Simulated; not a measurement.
## SnS2 (Berndtite-2T) under changes of volume

One of the cells (22.432 Å³/atom); the others are scaled copies at fixed shape and fractional positions:

```
Sn S
1.0
     3.63900    0.00000    0.00000
    -1.81950    3.15147    0.00000
     0.00000    0.00000    5.86800
Sn S
1 2
Direct
  0.00000 0.00000 0.00000
  0.66667 0.33333 0.75000
  0.33333 0.66667 0.25000
```

- Program: an electronic-structure code
- Functional: LDA
- Potentials or basis: all-electron LAPW, scalar-relativistic
- Cutoff: 219 eV (chosen from the basis error)
- Basis error allowed: 0.002 eV/atom
- k mesh: 8 × 8 × 5
- Occupations: fermi-dirac, width 0.05 eV
- Spin: no spin polarisation

```tsv
volume (Å³/atom)	energy over the lowest point (meV/atom)	pressure (GPa)	gap on the mesh (eV)	largest force (eV/Å)
21.086	17.56	5.2	1.41	0.658
21.535	?	?	?	?
21.983	0.47	1.1	1.33	0.202
22.432	0.00	-0.7	1.28	0.001
22.880	4.12	-2.2	1.24	0.183
23.329	12.34	-3.6	1.20	0.353
23.778	24.19	-4.8	1.16	0.509
```

**Question.** What does the run at 21.535 Å³/atom give?

**Answer.** Energy over the lowest point 6.10 meV/atom; pressure 3.0 GPa; gap on the mesh 1.37 eV; largest force 0.420 eV/Å.

Worked out: A Birch-Murnaghan fit of order 3 (a polynomial in V^(-2/3)) to the other rows has its minimum at 22.25 Å³/atom with B0 = V·E''(V) = 85 GPa and B' = 4.8 at fixed shape and positions, which overstates the stiffness. It gives 6.10 meV/atom at 21.535 Å³/atom, against the run's 6.10, and -dE/dV = 3.0 GPa, against 3.0. A straight line through the other rows of the gap, of slope -2.1 eV per unit of ln V, gives 1.37 eV, against the run's 1.37.

Energies are extrapolated to zero smearing.

Caveats: spin-orbit coupling is left out, which moves the levels of the heavy elements; an odd mesh through Γ misses points on the zone boundary, where band edges often lie.

Cost: 7 timed runs behind this (LDA single point; inputs of 3 atoms) took 6.5 to 7.5 s of wall time each (median 6.6 s), on 2 threads of Arm Neoverse V1. Launch command: `dft run input.yaml --threads 2 --pin off --max-ram 8192MiB --backend cpu --events-out ev --progress --plain --runs-dir out`. The hosts were shared, so the times are rough. The program was a development build.
